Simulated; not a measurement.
Crystal: MnIr.

```
Ir Mn
1.0
     2.72590    0.00000    0.00000
     0.00000    2.72590    0.00000
     0.00000    0.00000    3.64300
Ir Mn
1 1
Cartesian
  0.0000 0.0000 0.0000
  1.3629 1.3629 1.8215
```

Program: an electronic-structure code. Alike in all runs: task single point; level PBEsol; potentials or basis all-electron LAPW, scalar-relativistic; cell as given; k mesh 7 × 7 × 6; cutoff (eV) 280; smearing fermi-dirac 0.05 eV; basis error allowed 0.001 eV/atom. Hardware: 2 threads of Arm Neoverse V2 (shared host).

Question: Order these runs on this cell by their wall time, lowest first.
A. spin non-collinear, antiferromagnetic start
B. spin collinear, ferromagnetic start
C. spin off

Answer: C (8 s), B (27 s), A (80 s).

Caveats: the k mesh is thin for a metal, which can move the energy by tens of meV per atom; the magnetic state may not be the lowest (some runs); the starting moments weren't kept (some runs).
